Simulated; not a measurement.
Tl2MoO4: a ladder of calculations

Cell of run 1: a computed structure from the Materials Project (it need not be an observed phase).

```cif
data_Tl2MoO4
_symmetry_space_group_name_H-M 'P-3m1'
_symmetry_Int_Tables_number 164
_cell_length_a 6.1820
_cell_length_b 6.1820
_cell_length_c 8.3099
_cell_angle_alpha 90.000
_cell_angle_beta 90.000
_cell_angle_gamma 120.000
loop_
_atom_site_label
_atom_site_type_symbol
_atom_site_symmetry_multiplicity
_atom_site_Wyckoff_symbol
_atom_site_fract_x
_atom_site_fract_y
_atom_site_fract_z
Tl1 Tl 2 d 0.3333 0.6667 0.3198
Tl2 Tl 1 b 0.0000 0.0000 0.5000
Tl4 Tl 1 a 0.0000 0.0000 0.0000
Mo Mo 2 d 0.6667 0.3333 0.1833
O7 O 6 i 0.1784 0.3569 0.7430
O8 O 2 d 0.6667 0.3333 0.9698
```

One atom of each set is listed.

All runs are DFT with the program (plane waves and PAW, scalar-relativistic unless spin–orbit coupling is named, Γ-centred meshes, Fermi–Dirac smearing where given) in this cell.

Run 1: PBE, gradients read without the response of the cores, atoms as given; 420 eV, 5×5×3 k-points, smearing 0.02 eV.
Run 2: r2SCAN, gradients read without the response of the cores, atoms as given; 500 eV, 5×5×3 k-points, smearing 0.02 eV.
Run 3: PBE with spin–orbit coupling, gradients read without the response of the cores, atoms as given; 420 eV, 5×5×3 k-points, smearing 0.02 eV.

```json
{"run": "1", "Tl1 V_zz (η)": "-19.94 (0.00)", "Tl2 V_zz (η)": "-8.02 (0.00)", "Tl4 V_zz (η)": "-9.47 (0.00)", "O7 V_zz (η)": "0.95 (0.63)", "O8 V_zz (η)": "3.23 (0.00)"}
{"run": "2", "Tl1 V_zz (η)": "?", "Tl2 V_zz (η)": "?", "Tl4 V_zz (η)": "?", "O7 V_zz (η)": "?", "O8 V_zz (η)": "?"}
{"run": "3", "Tl1 V_zz (η)": "-20.8 (0.00)", "Tl2 V_zz (η)": "-8.54 (0.00)", "Tl4 V_zz (η)": "-10.07 (0.00)", "O7 V_zz (η)": "0.95 (0.62)", "O8 V_zz (η)": "3.41 (0.00)"}
```

V_zz in 10²¹ V/m²; 5 of the 6 sets of like atoms are followed.

(1) Estimate the row of run 2.

## Answers

(1) Tl1: -20.2 (0.00); Tl2: -7.83 (0.00); Tl4: -9.00 (0.00); O7: 1.12 (0.54); O8: 3.29 (0.00). It lies nearest to run 1, from whose tensors on these sites it differs by 0.47 at most (largest principal value of the difference, on Tl4). Taken one at a time, spin–orbit coupling moves the tensors on these sites by up to 0.84 (largest principal value of the change, on Tl1), the functional (r2SCAN with its higher cutoff) by 0.47 (Tl4).

In runs 1, 3 the atoms aren't at the calculated equilibrium (largest force 0.43, 0.43 eV/Å).

Time and hardware: 3 timed runs behind this (inputs of 14 atoms) took 6.5 to 59 s of wall time each, on one thread of AMD EPYC 9R45 (Zen 5). Launch command: `dft run input.yaml --threads 1 --pin off --max-ram 3072MiB --backend cpu --events-out ev --progress --plain --runs-dir out`. The hosts were shared, so the times are rough. The program was a development build.
